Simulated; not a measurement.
SrC2 (C2/c) from a database of computed structures, relaxed with r2SCAN, was run in a PAW code under altered settings. All numbers are computed, without spin polarisation but where a row says otherwise.

```yaml
crystal:
  lattice:
    - [3.52019, -2.22730, 0.01936]
    - [3.52019, 2.22730, 0.01936]
    - [-2.33869, 0.00000, 7.35798]
  atoms:
    - { symbol: Sr, position: [0.17952, 0.82048, 0.75000] }
    - { symbol: Sr, position: [0.82048, 0.17952, 0.25000] }
    - { symbol: C, position: [0.42384, 0.13230, 0.55615] }
    - { symbol: C, position: [0.86770, 0.57616, 0.94385] }
    - { symbol: C, position: [0.13230, 0.42384, 0.05615] }
    - { symbol: C, position: [0.57616, 0.86770, 0.44385] }
```

The base run's other keys:
```yaml
kpoints:
  mp_grid: { grid: [4, 4, 2] }
hamiltonian:
  xc: hse06
scf:
  occupations: { method: fixed }
  n_extra_bands: 5
```

It takes 12 iterations with 2241 plane waves at 420 eV and 14 k points, and leaves a mean stress of -0.31 GPa. The gap over this mesh is 3.492 eV. It ran on 4 threads of Arm Neoverse N1, on a shared host.

Outcomes, with energy and stress as changes against the base:

| setting | outcome | ΔF (meV/atom) | Δ mean stress (GPa) | gap on the mesh (eV) | iterations | wall time |
| --- | --- | --- | --- | --- | --- | --- |
| scf.exx.singularity: wigner_seitz | converged | 0.0 | 0.0 | 3.492 | 12 | 29 s |
| scf.exx.max_outer_iter: 1 | refused | – | – | – | – | 1.1 s |
| scf.mixing.ndim: 30 | converged | 0.0 | 0.0 | 3.492 | 12 | 30 s |

A dash marks a value that wasn't obtained or can't be compared. Stress is positive in compression. The base took 29 s. The base's mesh is coarse for a hybrid, so its own values aren't converged.

- scf.exx.max_outer_iter: 1. It is rejected at once. Error: invalid value for `scf.exx.max_outer_iter`: an exchange loop that starts behind the semilocal warm-up accepts no state before cycle 2, and this deck runs one: type 2 or more, or drop the key

Within 1 meV an atom, 0.1 GPa and 0.005 eV of the base stay: scf.exx.singularity: wigner_seitz; scf.mixing.ndim: 30.

The program warns that its thresholds are loose for a hybrid's stress.

The meshes of the hybrids are coarse, so their gaps aren't converged to the digits shown.
